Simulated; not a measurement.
Here is a calculation.

Contents of input.yaml:

```yaml
crystal:
  lattice:
    - [2.67, 0.0, 0.0]
    - [-1.335, 2.3122878281, 0.0]
    - [0.0, 0.0, 4.966]
  atoms:
    - { symbol: Zn, position: [0.6666666667, 0.3333333333, 0.75] }
    - { symbol: Zn, position: [0.3333333333, 0.6666666667, 0.25] }
hamiltonian:
  xc: pbesol
  pseudopotentials: { kind: paw }
kpoints:
  mp_grid: { grid: [11, 11, 6] }
scf:
  occupations: { method: fermi_dirac, width: 0.05 }
output:
  forces: true
  stress: true
  eigenvalues: true
  write_density: true
  write_potential: true
  elf: true
  volumetric_format: npy
relax:
  f_tol: 0.01
  max_steps: 40
  cell: { stress_tol: 0.05, p_target: 30.0 }
```

Potentials or basis: built-in PAW.

Run with:

```bash
$ dft run input.yaml --threads 2 --pin off --max-ram 5632MiB --backend cpu --events-out ev --progress --plain --runs-dir out
```

**Question.** Estimate the space group after relaxing (to 0.05 Å).

**Answer.** P6_3/mmc (No. 194).

**Question.** Estimate the relaxed volume.

**Answer.** 11.46 Å³/atom.

**Question.** Predict the relaxed cell.

**Answer.** a = 2.514 Å, b = 2.514 Å, c = 4.190 Å, α = 90.00°, β = 90.00°, γ = 120.00°.

Step by step:
| step | energy change (eV) | largest force (eV/Å) | volume (Å³) |
| --- | --- | --- | --- |
| 1 | 0.0000 | 0.0000 | 30.66 |
| 2 | -0.0242 | 0.0000 | 26.94 |
| 3 | 0.1785 | 0.0000 | 24.12 |
| 4 | 0.3819 | 0.0000 | 22.61 |
| 5 | 0.3369 | 0.0000 | 22.79 |
| 6 | 0.2929 | 0.0000 | 23.02 |
| 7 | 0.3115 | 0.0000 | 22.92 |
| 8 | 0.3150 | 0.0000 | 22.92 |

Caveat: the volume moved by over 15 %; the plane-wave basis is chosen anew once the cell has moved, so the energies of steps on either side of that aren't comparable; the PAW data sets come from PBE, with cores solved anew for the run's functional, which leaves a small shift of forces and pressure.

Run time: the PBEsol cell relaxation behind this (2 atoms in its input) took 10 s on 2 threads of Arm Neoverse V2, with a peak memory of 0.32 GiB. The host was shared, and the program was a development build.
